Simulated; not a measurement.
Crystal: Ti2SnC.

```
CELL_PARAMETERS angstrom
3.17017 0.00000 0.00000
-1.58509 2.74545 0.00000
0.00000 0.00000 13.69520
ATOMIC_POSITIONS crystal
Sn 0.66667 0.33333 0.25000
Sn 0.33333 0.66667 0.75000
Ti 0.66667 0.33333 0.91866
Ti 0.66667 0.33333 0.58134
Ti 0.33333 0.66667 0.41866
Ti 0.33333 0.66667 0.08134
C 0.00000 0.00000 0.50000
C 0.00000 0.00000 0.00000
```

The cell comes from a database or a generator and needn't be the stable form of this composition.

Base run:

```yaml
Program: an electronic-structure code
Functional: PBEsol
Potentials_or_basis: built-in PAW
Cutoff: 420 eV
Density_cutoff: 1680 eV
k_mesh: 10 × 10 × 2
Occupations: fermi-dirac, width 0.05 eV
Spin: no spin polarisation
```

Its results: band gap on the k mesh none (metal or under the smearing width); pressure -4.0 GPa; largest force 0.226 eV/Å.

Q: The run is repeated on the same cell with these changes: functional from PBEsol to LDA. What comes out?

A: Band gap on the k mesh none (metal or under the smearing width); pressure -8.0 GPa; largest force 0.376 eV/Å.

LDA binds more tightly than PBEsol, so the same cell stands under less pressure.

Caveats: the PAW data sets come from PBE, with cores solved anew for the run's functional, which leaves a small shift of forces and pressure.

Not every run made on this cell is shown here.

Wall-clock times with 8 atoms in the input: PBEsol band structure, 10 s on 4 threads of AMD EPYC 7R13 (Zen 3); LDA band structure, 11 s on 4 threads of Arm Neoverse V1. Each time covers all that its run computed. The hosts were shared, so the times are rough. The program was a development build.
